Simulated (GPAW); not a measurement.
**SrO: relaxation of cell and atoms with PBEsol**

Crystal: SrO.

```
CELL_PARAMETERS angstrom
0.00000 2.56630 2.56630
2.56630 0.00000 2.56630
2.56630 2.56630 0.00000
ATOMIC_POSITIONS crystal
Sr 0.50000 0.50000 0.50000
O 0.00000 0.00000 0.00000
```

```
Program             : GPAW 26.7.0
Task                : relaxation of cell and atoms
Functional          : PBEsol
Potentials or basis : PAW data sets generated in the run's folder for this functional
Cutoff              : 800 eV
Basis               : pw
k mesh              : 9 × 9 × 9
Occupations         : fermi-dirac, width 0.05 eV
Spin                : no spin polarisation
Maxiter             : 150
Optimizer           : BFGS
Fmax                : 0.02 eV/Å
Max steps           : 60
Convergence         : density=1e-05 forces=0.0001
```

* Pressure after relaxing: 0.0 GPa
* Band gap on the k mesh: 3.31 eV, indirect (least direct gap 3.39 eV)

Final structure:
```
CELL_PARAMETERS angstrom
0.00000 2.56630 2.56630
2.56630 0.00000 2.56630
2.56630 2.56630 0.00000
ATOMIC_POSITIONS crystal
Sr 0.50000 0.50000 0.50000
O 0.00000 0.00000 0.00000
```

Levels at points of the mesh, in eV from the valence-band top:
| k point | band 5 | band 6 | band 7 | band 8 | band 9 | band 10 | band 11 | band 12 |
| --- | --- | --- | --- | --- | --- | --- | --- | --- |
| (0.00, 0.00, 0.00) | -13.78 | 0.00 | 0.00 | 0.00 | 3.90 | 6.25 | 6.25 | 6.25 |

Run time: 17 s on 1 thread of Arm Neoverse V2, on a shared host, peak memory 0.16 GiB.

Caveat: the relaxation stopped at its first step, so nothing moved; the real-space grid changes only in steps as the cell moves; an odd mesh through Γ misses points on the zone boundary, where band edges often lie. Expect the measured gap to be larger: semilocal functionals such as PBEsol lack the derivative discontinuity.
